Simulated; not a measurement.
Crystal: I.

```xyz
1
Lattice="2.5383 -3.7066 0.0000 2.5383 3.7066 0.0000 -1.6209 0.0000 2.3811" Properties=species:S:1:pos:R:3 pbc="T T T"
I     1.7279    0.0000    1.1905
```

A run of the program on this cell left the log below. Logs are shortened: lines on timing, memory, paths and dates and some standing lists are left out, and cuts for length are marked.

```text
Warning: RAYON_NUM_THREADS=1 ignored (pool sized by the plan → 1); use --threads N
The last accepted step is kept in <dir> (removed where the run ends without a failure and the disk answers)
LAPW: plane waves up to 8.007 Å⁻¹, error target 1.0e-3 eV per atom; small_component_spin mean_spin; I in spheres of 1.397 Å, 25 of its electrons in bands, Dirac shells [] (how accurate: hamiltonian.pseudopotentials.lapw.basis_error, Limitations)
Engine: dft, aarch64-unknown-linux-gnu
Pseudopotentials: kind: all_electron
Pseudopotential: I, LAPW, valence charge 25, lapw/all_electron/scalar/gaussian/I, Koelling and Harmon's equation, gaussian nucleus
Functional definition: RPBE
  parameter kappa = 0.804
  parameter beta = 0.06672455060314922
  exchange = rpbe_x(kappa = kappa, mu = beta*pi^2/3)
  correlation = pbe_c(beta = beta)
Crystal: 1 atoms, lattice volume = 44.806 Å³
Basis set: ecut = 244.27947052239952 eV, 399 PW (Γ), exchange–correlation at level 2
Bands: 17, of which v1, the nominal top of the filled ones, is band 13 counted from 1 (12 counted from 0)
Symmetry: 4 space group operations
Space group: C2/m (ITA 12), of the structure as read, at distance tolerance 3.6e-5 Å
k-points: 156 of 539
Non-local potential: I, projectors of the file, none
Initial density: superposition of atomic densities (chi_scale 0.1, normalization cell)
Initial wavefunctions: plane waves of lowest kinetic energy (no species holds an atomic orbital)
Functional: x = rpbe, c = pbe(β = 0.06672455060314922)
iter 1 solved again at ethr=4.98e-4 eV; its pass at ethr=1.00e-1 eV (dr2=1.25e-1 eV) is discarded
SCF iter   1: F=—  HF=-193650.948100 eV  |F-HF|=—  |Δ(HF+E_count)|=         —  Δρ=1.44e-2  dr2=1.23e-1  ethr=4.98e-4  ⟨swp⟩=2.7  Hψ=17524  notcnv=0
preconditioner: auto → none  [metal: Δε(μ)=0.039 eV  Ē_g=13.137 eV  σ=0.050 eV  W_gap=0.19  n_scr=10 (ndim 8)  ℏωp=14.7 eV  f_vac=0.277  D(μ)=0.34/eV (n_scr^D=0)  sad-step TF]
[... 162 lines left out ...]
basis re-selected at this cell: Δ(F+E_penalty+E_count) = -2.367e-5 eV, ΔP = -0.000 GPa vs the last step (what re-selecting the basis moved, after the strain that the cell walked since its last selection, with what the two solves' SCF thresholds leave and, on support functions, any second-order correction that the steps lacked; it is no measure of the basis error at this ecutwfc). This SCF's stress stands 2.90e-3 GPa from its target on what of the cell is left free (relax.cell.stress_tol is 5.00e-2 GPa) and its largest allowed force component is 0.00e0 eV/Å (relax.f_tol is 5.00e-3 eV/Å): within both
SCF converged after 2 iterations
Free energy (F): -193650.993692 eV
Harris-Foulkes:  -193650.993692 eV  (|F-HF|=3.65e-8)
Internal energy: -193650.981622 eV  (E = F + TS)
E sigma→0 (E₀):  -193650.987657 eV
Entropy (-TS):   -0.012070 eV (-12.070 meV/atom)
Fermi energy:    0.496519 eV
--- Per-component energies (eV) ---
  E_band       = -1544.710744
  E_kinetic    = 204955.026523
  E_xc         = -4948.908151
  E_electrostatic = -393657.099994  (all electrons and nuclei)
  E_smearing   = -0.012070  (= −TS)
  E_closure    = 0.000000  (closes the sum)
  E_atoms      = -193649.760268  (free atoms, spherical and without spin; not in F)
  Σ components = -193650.993692   (vs F -193650.993692, Δ=0.00e0)
  Basis errors (estimates in eV, not in F): energy 6.0e-4 per atom: plane waves 5.6e-4 (3.2e-4 summed), levels above the bands 6.9e-85, relativity 1.2e-7, radial functions 4.3e-5, core shells 2.3e-9; eigenvalues (radial functions only) 1.3e-6; not estimated: angular momenta, meshes, grids; target (lapw.basis_error) 1.0e-3; muffin-tin radii I 1.468 Å
--- Forces (eV/Å), atoms counted from 1 ---
  atom   1  I     -0.00000000     0.00000000     0.00000000
  max |Σ_I F_I| component: 3.94e-31 eV/Å
--- Stress (GPa, compression-positive) ---
        0.001621       0.000000       0.001920
        0.000000      -0.000485       0.000000
        0.001920       0.000000       0.000019
  P = ⅓ Tr σ = 0.0004 GPa (0.004 kbar)
--- Band table (eV; the first three rows and the last of 156) ---
  k-point 0: bands = ["-174.2880", "-121.4913", "-121.1346", "-121.1275", "-44.2450", "-44.0921", "-44.0862", "-43.8000", "-43.8000", "-12.3966", "-1.4794", "-1.4367", "4.2479", "4.8176", "7.6156", "8.0664", "10.0624"]
  k-point 1: bands = ["-174.2880", "-121.4914", "-121.1346", "-121.1275", "-44.2384", "-44.0938", "-44.0879", "-43.7999", "-43.7998", "-12.2694", "-1.3649", "-1.3462", "3.0846", "5.0449", "7.8319", "8.0182", "10.5032"]
  k-point 2: bands = ["-174.2880", "-121.4918", "-121.1346", "-121.1275", "-44.2206", "-44.0983", "-44.0924", "-43.7995", "-43.7995", "-11.8955", "-1.0754", "-1.0358", "0.8827", "5.7015", "8.0682", "8.4746", "11.5937"]
  k-point 155: bands = ["-174.2879", "-121.4930", "-121.1345", "-121.1274", "-44.1632", "-44.1128", "-44.1069", "-43.7983", "-43.7983", "-10.0199", "-4.3462", "0.2757", "0.3928", "7.0015", "7.4678", "10.0843", "11.0083"]
--- Relaxed structure (10 steps of the walk, 10 accepted, 1 SCFs on fresh bases) ---
  F+E_penalty+E_count = -193650.99369189 eV   max|allowed force component| = 0.000e0 eV/Å   (the final SCF, on the basis selected at the relaxed cell)
  cell:  # Å, volume = 79.2944 Å³
    - [3.0464744996931907, -5.021997560690728, 0.3047302844537331]
    - [3.0464744996931907, 5.021997560690728, 0.3047302844537331]
    - [-1.6594901908593693, 6.386013992978765e-17, 2.4254297440515926]
  atoms:
    - { symbol: I, position: [0.5, 0.5, 0.5] }
```

Write the input and the command behind it.

Relaxation of cell and atoms with RPBE, no spin polarisation. The files as run (others can give the same):

input.yaml
```yaml
crystal:
  lattice:
    - [2.5383465792, -3.7066249365, 0.0]
    - [2.5383465792, 3.7066249365, 0.0]
    - [-1.620874837, 0.0, 2.3810977968]
  atoms:
    - { symbol: I, position: [0.5, 0.5, 0.5] }
kpoints:
  mp_grid: { grid: [7, 7, 11] }
scf:
  occupations: { method: fermi_dirac, width: 0.05 }
hamiltonian:
  xc: rpbe
  pseudopotentials: { kind: all_electron, lapw: { basis_error: 0.001 } }
output:
  forces: true
  stress: true
relax:
  f_tol: 0.005
  max_steps: 60
  cell: {}
```

Potentials or basis: all-electron LAPW, scalar-relativistic.
The run is started by
```bash
$ dft run input.yaml --threads 1 --pin off --max-ram 3072MiB --backend cpu --events-out ev --progress --plain --runs-dir out
```

Caveat: the volume moved by over 15 %; an odd number of electrons without spin polarisation forces a metal; a magnetic or distorted state may lie lower.

The RPBE cell relaxation behind this took 2.8 min of wall time on one thread of Arm Neoverse V2, with a peak memory of 0.51 GiB. The host was shared, and the program was a development build.
